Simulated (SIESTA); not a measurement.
**TaP under changes of volume**

One of the cells (16.071 Å³/atom); the others are scaled copies at fixed shape and fractional positions:

```
Ta P
1.0
    -1.67351    1.67351    5.73845
     1.67351   -1.67351    5.73845
     1.67351    1.67351   -5.73845
Ta P
2 2
Direct
  0.74958 0.74958 0.00000
  0.49958 0.99958 0.50000
  0.16642 0.16642 0.00000
  0.91642 0.41642 0.50000
```

The cell is a database's computed one.

| Quantity | Value |
| --- | --- |
| Program | SIESTA 5.4.2 |
| Functional | PBEsol |
| Potentials or basis | PseudoDojo 0.4 standard (PBEsol files) |
| Basis | DZP (energy shift 0.003 Ry; two zetas on semicore shells) |
| Grid cutoff | 800 Ry |
| Energy shift | 0.003 Ry |
| k mesh | 11 × 11 × 11 |
| Occupations | fermi-dirac, width 0.05 eV |
| Spin | no spin polarisation |

```csv
volume (Å³/atom),energy over the lowest point (meV/atom),pressure (GPa),largest force (eV/Å)
14.811,?,?,?
15.126,6.88,6.0,0.038
15.441,0.00,1.1,0.028
16.071,12.65,-7.2,0.013
16.386,30.47,-10.8,0.005
16.702,54.89,-14.0,0.001
```

What does the run at 14.811 Å³/atom give?

Energy over the lowest point 23.89 meV/atom; pressure 11.4 GPa; largest force 0.048 eV/Å.

Worked out: A Birch-Murnaghan fit of order 3 (a polynomial in V^(-2/3)) to the other rows has its minimum at 15.52 Å³/atom with B0 = V·E''(V) = 223 GPa and B' = 4.4 at fixed shape and positions, which overstates the stiffness. It gives 23.98 meV/atom at 14.811 Å³/atom, against the run's 23.89, and -dE/dV = 11.5 GPa, against 11.4.

Energies are extrapolated to zero smearing.

Caveats: short orbitals over semicore shells can move pressures by several GPa; the basis of atomic orbitals isn't converged, which shifts pressures, moduli and gaps.

Cost: 6 timed runs behind this (PBEsol single point; inputs of 4 atoms) needed 4.1 to 4.4 min of wall time each (median 4.2 min), on one thread of Arm Neoverse V1. Launch command of the longest: `siesta < TaP.fdf > TaP.out 2>&1`. The hosts were shared with other jobs.
